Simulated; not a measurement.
Input and command of a calculation (plane waves; scalar-relativistic PAW potentials unless the input names others):

```yaml
crystal:
  lattice:
    - [2.4590971516, 0.0, 0.0]
    - [-1.2295485758, 2.1296406036, 0.0]
    - [0.0, 0.0, 3.368783288]
  atoms:
    - { symbol: C, position: [0.3333333333, 0.6666666667, 0.0] }
    - { symbol: C, position: [0.6666666667, 0.3333333333, 0.0] }
basis:
  ecutwfc: "520 ev"
kpoints:
  mp_grid: { grid: [18, 18, 12] }
hamiltonian:
  xc: pbe
  dispersion: d3bj
scf:
  occupations: { method: gaussian, width: 0.1 }
  max_iter: 50
output:
  forces: true
  eigenvalues: true
  stress: true
```

```bash
dft run input.yaml --threads 1 --pin off --max-ram 2560MiB --backend cpu --events-out ev --progress --plain --runs-dir out
```

Task: What is wrong with this input?

Result: The program refuses it, because of a cutoff in the wrong unit (basis.ecutwfc: 420 → "520 ev"). With the sound run's settings it is accepted.

Abridged log:
```
Error: YAML parse error: error: line 10 column 12: unknown unit factor `ev` — a unit is read by its exact case: `eV` is a unit here, `ev` is not
  --> <input>:10:12
   |
 8 |     - { symbol: C, position: [0.6666666667, 0.3333333333, 0.0] }
 9 | basis:
10 |   ecutwfc: "520 ev"
   |            ^ unknown unit factor `ev` — a unit is read by its exact case: `eV` is a unit here, `ev` is not
11 | kpoints:
12 |   mp_grid: { grid: [18, 18, 12] }
   |
```